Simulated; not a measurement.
Sb under changes of volume

One of the cells (26.654 Å³/atom); the others are scaled copies at fixed shape and fractional positions:

```
CELL_PARAMETERS angstrom
3.35453 0.00000 0.00000
-1.67727 2.90511 0.00000
0.00000 0.00000 5.47016
ATOMIC_POSITIONS crystal
Sb 0.66667 0.33333 0.75000
Sb 0.33333 0.66667 0.25000
```

This isn't the form of Sb at room conditions, which is rhombohedral.

- Program: an electronic-structure code
- Functional: r2SCAN
- Potentials or basis: all-electron LAPW, scalar-relativistic
- Cutoff: 156 eV (chosen from the basis error)
- Basis error allowed: 0.001 eV/atom
- k mesh: 9 × 9 × 5
- Occupations: fermi-dirac, width 0.05 eV
- Spin: no spin polarisation

```tsv
volume (Å³/atom)	energy over the lowest point (meV/atom)	pressure (GPa)
25.055	?	?
25.588	13.24	3.6
26.121	4.26	2.0
26.654	0.05	0.7
27.187	0.00	-0.5
27.720	3.62	-1.6
28.253	10.56	-2.6
```

Question: What does the run at 25.055 Å³/atom give?

Answer: Energy over the lowest point 27.72 meV/atom; pressure 5.3 GPa.

Worked out: A Birch-Murnaghan fit of order 3 (a polynomial in V^(-2/3)) to the other rows has its minimum at 26.93 Å³/atom with B0 = V·E''(V) = 60 GPa and B' = 5.2 at fixed shape and positions, which overstates the stiffness. It gives 27.54 meV/atom at 25.055 Å³/atom, against the run's 27.72, and -dE/dV = 5.2 GPa, against 5.3.

Energies are extrapolated to zero smearing.

Cost: 6 timed runs behind this (r2SCAN single point; inputs of 2 atoms) took 6.5 to 7 s of wall time each (median 6.7 s), on one thread of Arm Neoverse V2. Launch command: `dft run input.yaml --threads 1 --pin off --max-ram 3072MiB --backend cpu --events-out ev --progress --plain --runs-dir out`. The hosts were shared, and the program was a development build.
